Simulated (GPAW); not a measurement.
# TlBr (Pm-3m) in GPAW: a series of runs

One crystal, TlBr, is run at these levels: PBEsol+D4, WC; tasks: equation of state.

Program: GPAW 26.7.0. These are calculated values, not measurements. Logs are shortened: lines on timing, memory, paths and dates and some standing lists are left out, and cuts for length are marked. The log counts tension as positive stress, the text compression.

## (1) The structure

It takes space group Pm-3m (No. 221, cubic). Conventional cell: a = 3.980 Å, b = 3.980 Å, c = 3.980 Å, α = 90.00°, β = 90.00°, γ = 90.00°. Around Tl (site symmetry m-3m) lie 8 Br at 3.45 Å. Around Br (site symmetry m-3m) lie 8 Tl at 3.45 Å.

## (2) Equation of state, PBEsol+D4

File run.py:

```python
from ase import Atoms
from ase.calculators.mixing import SumCalculator
from ase.eos import EquationOfState
from ase.io import Trajectory
from ase.units import GPa
from dftd4.ase import DFTD4
from gpaw import GPAW, PW, setup_paths

setup_paths.insert(0, '.')

atoms = Atoms(['Tl', 'Br'],
              cell=[[3.98, 0.0, 0.0],
                    [0.0, 3.98, 0.0],
                    [0.0, 0.0, 3.98]],
              scaled_positions=[[0.0, 0.0, 0.0],
                                [0.5, 0.5, 0.5]],
              pbc=True)

traj = Trajectory('eos.traj', 'w')
volumes, energies = [], []
for x in [0.94, 0.96, 0.98, 1.0, 1.02, 1.04, 1.06]:
    a = atoms.copy()
    a.set_cell(atoms.cell * x**(1 / 3), scale_atoms=True)
    calc = GPAW(mode=PW(600),
                xc='PBEsol',
                kpts={'size': (6, 6, 6), 'gamma': True},
                occupations={'name': 'fermi-dirac', 'width': 0.05},
                nbands=19,
                convergence={'density': 1e-05, 'energy': 1e-05},
                maxiter=150,
                txt=f'eos-{x:.2f}.txt')
    a.calc = SumCalculator([calc, DFTD4(method='pbesol')])
    energies.append(a.get_potential_energy())
    volumes.append(a.get_volume())
    p = -a.get_stress()[:3].mean() / GPa
    calc.write(f'eos-{x:.2f}.gpw')
    traj.write(a)
    print(f'{x:.2f} {volumes[-1]:10.4f} A^3 {energies[-1]:14.6f} eV {p:9.3f} GPa', flush=True)

v0, e0, B = EquationOfState(volumes, energies, eos='birchmurnaghan').fit()
print(f'V0 = {v0:.4f} A^3, E0 = {e0:.6f} eV, B0 = {B / GPa:.2f} GPa')
```

Potentials or basis: PAW data sets generated in the run's folder for this functional, pw.

The run is started by

```console
> gpaw-setup -f PBEsol Br Tl
> OMP_NUM_THREADS=1 python run.py
```

The program printed:

```text
__  _  _
 | _ |_)|_||  |
 |__||  | ||/\| - 26.7.0

Input parameters:
  mode=PW(ecut=600.0),
  convergence={'density': 1e-05, 'energy': 1e-05},
  kpts=MonkhorstPack(size=(6, 6, 6), gamma=True),
  maxiter=150,
  nbands=19,
  occupations=Occupations(name='fermi-dirac', width=0.05),
  xc=XC(name='PBEsol')

Diagonalizing LCAO Hamiltonian
Converting LCAO to pw mode
   .---------.
  /|         |
 * |         |
 | |         |
 | |   Br    |
 | .---------.
 |/         /
 Tl--------*

Atoms  # Å, Bohr magnetons
|   | symbol |        x |        y |        z |    initial magnetic moments |
|---|--------|----------|----------|----------|-----------------------------|
| 0 |     Tl | 0.000000 | 0.000000 | 0.000000 | ( 0.0000,  0.0000,  0.0000) |
| 1 |     Br | 1.963105 | 1.963105 | 1.963105 | ( 0.0000,  0.0000,  0.0000) |

Unit cell  # Å
| periodic |        x |        y |        z |  lengths |    angles |
|----------|----------|----------|----------|----------|-----------|
|      yes | 3.926210 | 0.000000 | 0.000000 | 3.926210 | 90.000000 |
|      yes | 0.000000 | 3.926210 | 0.000000 | 3.926210 | 90.000000 |
|      yes | 0.000000 | 0.000000 | 3.926210 | 3.926210 | 90.000000 |

Number of symmetries: 48
Symmetry operations  # r_c * U_cc + t_c -> r_c
|    | kind |            matrix            |
|----|------|------------------------------|
|  0 |  E   |  1, 0, 0,  0, 1, 0,  0, 0, 1 |
|  1 |  σ   |  1, 0, 0,  0, 1, 0,  0, 0,-1 |
|  2 |  σ   |  1, 0, 0,  0, 0, 1,  0, 1, 0 |
|  3 |  C4  |  1, 0, 0,  0, 0, 1,  0,-1, 0 |
|  4 |  C4  |  1, 0, 0,  0, 0,-1,  0, 1, 0 |
|  5 |  σ   |  1, 0, 0,  0, 0,-1,  0,-1, 0 |
|  6 |  σ   |  1, 0, 0,  0,-1, 0,  0, 0, 1 |
|  7 |  C2  |  1, 0, 0,  0,-1, 0,  0, 0,-1 |
|  8 |  σ   |  0, 1, 0,  1, 0, 0,  0, 0, 1 |
|  9 |  C2  |  0, 1, 0,  1, 0, 0,  0, 0,-1 |
| 10 |  C3  |  0, 1, 0,  0, 0, 1,  1, 0, 0 |
| 11 |  S6  |  0, 1, 0,  0, 0, 1, -1, 0, 0 |
| 12 |  S6  |  0, 1, 0,  0, 0,-1,  1, 0, 0 |
| 13 |  C3  |  0, 1, 0,  0, 0,-1, -1, 0, 0 |
| 14 |  C4  |  0, 1, 0, -1, 0, 0,  0, 0, 1 |
| 15 |  S4  |  0, 1, 0, -1, 0, 0,  0, 0,-1 |
| 16 |  C3  |  0, 0, 1,  1, 0, 0,  0, 1, 0 |
| 17 |  S6  |  0, 0, 1,  1, 0, 0,  0,-1, 0 |
| 18 |  σ   |  0, 0, 1,  0, 1, 0,  1, 0, 0 |
| 19 |  C4  |  0, 0, 1,  0, 1, 0, -1, 0, 0 |
| 20 |  C2  |  0, 0, 1,  0,-1, 0,  1, 0, 0 |
| 21 |  S4  |  0, 0, 1,  0,-1, 0, -1, 0, 0 |
| 22 |  S6  |  0, 0, 1, -1, 0, 0,  0, 1, 0 |
| 23 |  C3  |  0, 0, 1, -1, 0, 0,  0,-1, 0 |
| 24 |  S6  |  0, 0,-1,  1, 0, 0,  0, 1, 0 |
| 25 |  C3  |  0, 0,-1,  1, 0, 0,  0,-1, 0 |
| 26 |  C4  |  0, 0,-1,  0, 1, 0,  1, 0, 0 |
| 27 |  σ   |  0, 0,-1,  0, 1, 0, -1, 0, 0 |
| 28 |  S4  |  0, 0,-1,  0,-1, 0,  1, 0, 0 |
| 29 |  C2  |  0, 0,-1,  0,-1, 0, -1, 0, 0 |
| 30 |  C3  |  0, 0,-1, -1, 0, 0,  0, 1, 0 |
| 31 |  S6  |  0, 0,-1, -1, 0, 0,  0,-1, 0 |
| 32 |  C4  |  0,-1, 0,  1, 0, 0,  0, 0, 1 |
| 33 |  S4  |  0,-1, 0,  1, 0, 0,  0, 0,-1 |
| 34 |  S6  |  0,-1, 0,  0, 0, 1,  1, 0, 0 |
| 35 |  C3  |  0,-1, 0,  0, 0, 1, -1, 0, 0 |
| 36 |  C3  |  0,-1, 0,  0, 0,-1,  1, 0, 0 |
| 37 |  S6  |  0,-1, 0,  0, 0,-1, -1, 0, 0 |
| 38 |  σ   |  0,-1, 0, -1, 0, 0,  0, 0, 1 |
| 39 |  C2  |  0,-1, 0, -1, 0, 0,  0, 0,-1 |
| 40 |  σ   | -1, 0, 0,  0, 1, 0,  0, 0, 1 |
| 41 |  C2  | -1, 0, 0,  0, 1, 0,  0, 0,-1 |
| 42 |  C2  | -1, 0, 0,  0, 0, 1,  0, 1, 0 |
| 43 |  S4  | -1, 0, 0,  0, 0, 1,  0,-1, 0 |
| 44 |  S4  | -1, 0, 0,  0, 0,-1,  0, 1, 0 |
[... 58 lines left out ...]
      type: gauss
      rc: 0.38  # [Å]
      lmax: 2
    cutoffs:
      filter: 2.11  # [Å]
      core: 2.55  # [Å]
    projectors
    | kind |    occ | energy [eV] | rcut [Å] |
    |------|--------|-------------|----------|
    |   6s |  2.000 |      -9.544 |    1.212 |
    |   6p |  1.000 |      -2.370 |    1.270 |
    |   5d | 10.000 |     -15.510 |    1.191 |
    |    s |        |      17.668 |    1.212 |
    |    p |        |      24.841 |    1.270 |
    |    d |        |      11.702 |    1.191 |

    Using partial waves for Tl as LCAO basis

  Br:
    name:    Bromine
    Z:       35.0
    valence: 7
    core:    28
    charge:  0.0  # [|e|]
    compensation charges:
      type: gauss
      rc: 0.35  # [Å]
      lmax: 2
    cutoffs:
      filter: 1.98  # [Å]
      core: 2.38  # [Å]
    projectors
    | kind |    occ | energy [eV] | rcut [Å] |
    |------|--------|-------------|----------|
    |   4s |  2.000 |     -20.120 |    1.111 |
    |   4p |  5.000 |      -7.856 |    1.111 |
    |    s |        |       7.091 |    1.111 |
    |    p |        |      19.355 |    1.111 |
    |    d |        |       0.000 |    1.111 |

    Using partial waves for Br as LCAO basis

Reference energy: -620751.854752  # eV

eigensolver:
  PPCG
  Converge bands: occupied
  niter=2

density mixing:
  MSR1-Mixer
  Pratt-step length: 0.05
  Maximum mixing coefficient: 0.75
  Old densities: 10
  SVD Regularization: 0.005
  Good broyden scale: 1.0
  Trust region scale: 1.0
  Backstep threshold: 4.0
  History deletion threshold: 6.0
  Fourier metric: weight=20.0, sigma=0.015

occupation numbers:
  Fermi-Dirac:
    width: 0.0500  # eV

poisson solver:
  ecut: 4800.0  # eV

xc functional:
  name: PBEsol with 2 nearest neighbor stencil

convergence criteria:
- Maximum integral of absolute [dens]ity change: 1e-05 electrons / valence electron
- Maximum [total energy] change in last 3 cyles: 1e-05 eV / valence electron
- Maximum integral of absolute [eigenst]ate change: 4e-08 eV^2 / valence electron
maximum number of iterations: 150

SCF iterations
|iter     | |      energy | eigst |  dens |
|---------|-|-------------|-------|-------|
|iter:   1| |   -6.454565 | -0.85 |       |
|iter:   2| |   -6.414035 | -2.84 | -1.41 |
|iter:   3| |   -6.260197 | -2.29 | -1.45 |
|iter:   4| |   -6.259222 | -4.32 | -2.01 |
|iter:   5| |   -6.259251 | -4.83 | -2.45 |
|iter:   6| |   -6.259267c| -6.04 | -3.31 |
|iter:   7| |   -6.259270c| -6.85 | -3.81 |
|iter:   8| |   -6.259270c| -7.52c| -4.81 |
|iter:   9| |   -6.259270c| -8.13c| -5.61c|

Converged in 9 steps
Energy contributions relative to reference atoms: (reference = -620751.854752)

Energy contributions:
  Kinetic:          11.225726
  Coulomb:         -11.733479
  Zero:              0.018133
  External:          0.000000
  Xc:               -5.769650
  Entropy:          -0.000000
  Spinorbit:         0.000000
  ----------------------------
  Free energy:      -6.259270
  Extrapolated:     -6.259270

dipole moment: (-16.290009, -16.290009, -16.290009)  # |e|*Ang

Fermi level: 4.306
Eigenvalues  # (at kpt = [0.000, 0.000, 0.000])
| band index |      eig [eV] | occ [0-2] |
|------------|---------------|-----------|
|          0 |       -10.509 |     2.000 |
|        ... |               |           |
|          2 |        -6.653 |     2.000 |
|          3 |        -6.454 |     2.000 |
|          4 |        -6.454 |     2.000 |
|          5 |        -6.454 |     2.000 |
|          6 |        -1.273 |     2.000 |
|          7 |         1.987 |     2.000 |
[... 9 lines left out ...]
|         17 |        16.972 |     0.000 |
|         18 |        16.972 |     0.000 |

Gap: 1.567 eV
Transition (v -> c):
  (s=0, k=10, n=9, [0.50, 0.00, 0.00]) -> (s=0, k=10, n=10, [0.50, 0.00, 0.00])
No difference between direct/indirect transitions

Stress tensor  # eV/Ang^3
|        x |        y |        z |
|----------|----------|----------|
| 0.001937 | 0.000000 | 0.000000 |
| 0.000000 | 0.001937 | 0.000000 |
| 0.000000 | 0.000000 | 0.001937 |

# Writing to eos-0.96.gpw (mode='')
```

eos-0.94.txt:

```text
SCF iterations
|iter     | |      energy | eigst |  dens |
|---------|-|-------------|-------|-------|
|iter:   1| |   -6.443261 | -0.83 |       |
|iter:   2| |   -6.405226 | -2.84 | -1.42 |
|iter:   3| |   -6.260287 | -2.31 | -1.46 |
|iter:   4| |   -6.259383 | -4.34 | -2.03 |
|iter:   5| |   -6.259411 | -4.86 | -2.46 |
[... 43 lines left out ...]
|         17 |        17.259 |     0.000 |
|         18 |        17.259 |     0.000 |

Gap: 1.503 eV
Transition (v -> c):
  (s=0, k=10, n=9, [0.50, 0.00, 0.00]) -> (s=0, k=10, n=10, [0.50, 0.00, 0.00])
No difference between direct/indirect transitions

Stress tensor  # eV/Ang^3
|         x |         y |         z |
|-----------|-----------|-----------|
| -0.001623 |  0.000000 |  0.000000 |
|  0.000000 | -0.001623 |  0.000000 |
|  0.000000 |  0.000000 | -0.001623 |

# Writing to eos-0.94.gpw (mode='')
```

It took 71 s on 1 thread of Intel Xeon at 2.60GHz (Ice Lake), shared host; peak memory 0.22 GiB.

Results:

| Item | Value |
| --- | --- |
| Equilibrium volume | 31.22 Å³/atom (rough: see the caveat) |
| Bulk modulus | 22 GPa (rough) |

Energy against volume, from the lowest point:
| volume (Å³/atom) | energy (meV/atom) |
| --- | --- |
| 29.631 | 3.30 |
| 30.262 | 6.27 |
| 30.892 | 4.64 |
| 31.522 | 0.00 |
| 32.153 | 6.14 |
| 32.783 | 15.45 |
| 33.414 | 21.81 |

Caveat: the energies scatter about the fit; the fit is doubtful: noisy points or a state that changes with volume. The run has no spin-orbit coupling, so splittings on Tl are missing.

## (3) Equation of state, WC

File run.py:

```python
from ase.eos import EquationOfState
from ase.io import Trajectory, read
from ase.units import GPa
from gpaw import GPAW, PW, setup_paths

setup_paths.insert(0, '.')

atoms = read('TlBr.xyz')

traj = Trajectory('eos.traj', 'w')
volumes, energies = [], []
for x in [0.94, 0.96, 0.98, 1.0, 1.02, 1.04, 1.06]:
    a = atoms.copy()
    a.set_cell(atoms.cell * x**(1 / 3), scale_atoms=True)
    calc = GPAW(mode=PW(600),
                xc='WC',
                kpts={'size': (6, 6, 6), 'gamma': True},
                occupations={'name': 'fermi-dirac', 'width': 0.05},
                nbands=19,
                convergence={'density': 1e-05, 'energy': 1e-05},
                maxiter=150,
                txt=f'eos-{x:.2f}.txt')
    a.calc = calc
    energies.append(a.get_potential_energy(force_consistent=True))
    volumes.append(a.get_volume())
    p = -a.get_stress()[:3].mean() / GPa
    calc.write(f'eos-{x:.2f}.gpw')
    traj.write(a)
    print(f'{x:.2f} {volumes[-1]:10.4f} A^3 {energies[-1]:14.6f} eV {p:9.3f} GPa', flush=True)

v0, e0, B = EquationOfState(volumes, energies, eos='birchmurnaghan').fit()
print(f'V0 = {v0:.4f} A^3, E0 = {e0:.6f} eV, B0 = {B / GPa:.2f} GPa')
```

File TlBr.xyz:

```xyz
2
Lattice="3.9800000000 0.0000000000 0.0000000000 0.0000000000 3.9800000000 0.0000000000 0.0000000000 0.0000000000 3.9800000000" Properties=species:S:1:pos:R:3 pbc="T T T"
Tl     0.0000000000      0.0000000000      0.0000000000
Br     1.9900000000      1.9900000000      1.9900000000
```

Potentials or basis: PAW data sets generated in the run's folder for this functional, pw.

The run is started by

```console
> gpaw-setup -f WC Br Tl
> OMP_NUM_THREADS=1 python run.py
```

The program printed:

```text
__  _  _
 | _ |_)|_||  |
 |__||  | ||/\| - 26.7.0

Input parameters:
  mode=PW(ecut=600.0),
  convergence={'density': 1e-05, 'energy': 1e-05},
  kpts=MonkhorstPack(size=(6, 6, 6), gamma=True),
  maxiter=150,
  nbands=19,
  occupations=Occupations(name='fermi-dirac', width=0.05),
  xc=XC(name='WC')

Diagonalizing LCAO Hamiltonian
Converting LCAO to pw mode
   .---------.
  /|         |
 * |         |
 | |         |
 | |   Br    |
 | .---------.
 |/         /
 Tl--------*

Atoms  # Å, Bohr magnetons
|   | symbol |        x |        y |        z |    initial magnetic moments |
|---|--------|----------|----------|----------|-----------------------------|
| 0 |     Tl | 0.000000 | 0.000000 | 0.000000 | ( 0.0000,  0.0000,  0.0000) |
| 1 |     Br | 1.963105 | 1.963105 | 1.963105 | ( 0.0000,  0.0000,  0.0000) |

[... 195 lines left out ...]
|iter:   2| |   -6.341802 | -2.83 | -1.41 |
|iter:   3| |   -6.186788 | -2.27 | -1.45 |
|iter:   4| |   -6.185867 | -4.22 | -2.00 |
|iter:   5| |   -6.185923 | -4.75 | -2.44 |
|iter:   6| |   -6.185942c| -5.90 | -3.30 |
|iter:   7| |   -6.185944c| -6.71 | -3.80 |
|iter:   8| |   -6.185944c| -7.67c| -4.82 |
|iter:   9| |   -6.185944c| -8.11c| -5.61c|

Converged in 9 steps
Energy contributions relative to reference atoms: (reference = -620897.473651)

Energy contributions:
  Kinetic:          10.673948
  Coulomb:         -11.303821
  Zero:              0.028652
  External:          0.000000
  Xc:               -5.584723
  Entropy:          -0.000000
  Spinorbit:         0.000000
  ----------------------------
  Free energy:      -6.185944
  Extrapolated:     -6.185944

dipole moment: (-16.296811, -16.296811, -16.296811)  # |e|*Ang

Fermi level: 4.270
Eigenvalues  # (at kpt = [0.000, 0.000, 0.000])
| band index |      eig [eV] | occ [0-2] |
|------------|---------------|-----------|
|          0 |       -10.553 |     2.000 |
|        ... |               |           |
|          2 |        -6.666 |     2.000 |
|          3 |        -6.467 |     2.000 |
|          4 |        -6.467 |     2.000 |
|          5 |        -6.467 |     2.000 |
|          6 |        -1.316 |     2.000 |
|          7 |         1.961 |     2.000 |
[... 9 lines left out ...]
|         17 |        16.954 |     0.000 |
|         18 |        16.954 |     0.000 |

Gap: 1.558 eV
Transition (v -> c):
  (s=0, k=10, n=9, [0.50, 0.00, 0.00]) -> (s=0, k=10, n=10, [0.50, 0.00, 0.00])
No difference between direct/indirect transitions

Stress tensor  # eV/Ang^3
|        x |        y |        z |
|----------|----------|----------|
| 0.002736 | 0.000000 | 0.000000 |
| 0.000000 | 0.002736 | 0.000000 |
| 0.000000 | 0.000000 | 0.002736 |

# Writing to eos-0.96.gpw (mode='')
```

stdout:

```text
0.94    59.2621 A^3      -6.187095 eV     0.138 GPa
0.96    60.5230 A^3      -6.185944 eV    -0.438 GPa
0.98    61.7839 A^3      -6.180544 eV    -0.942 GPa
1.00    63.0448 A^3      -6.171443 eV    -1.382 GPa
1.02    64.3057 A^3      -6.159086 eV    -1.766 GPa
1.04    65.5666 A^3      -6.143920 eV    -2.100 GPa
1.06    66.8275 A^3      -6.126287 eV    -2.391 GPa
V0 = 59.5714 A^3, E0 = -6.187237 eV, B0 = 28.18 GPa
```

Wall time 71 s (1 thread of Intel Xeon at 2.60GHz (Ice Lake), shared host); peak memory 0.25 GiB.

What came out:

* Equilibrium volume: 29.79 Å³/atom
* Bulk modulus: 28 GPa
* Pressure derivative of the bulk modulus: 5.4

Energy against volume, from the lowest point:
```tsv
volume (Å³/atom)	energy (meV/atom)
29.631	0.00
30.262	0.58
30.892	3.28
31.522	7.83
32.153	14.00
32.783	21.59
33.414	30.40
```

Spin-orbit coupling is left out, which matters for the levels of Tl.
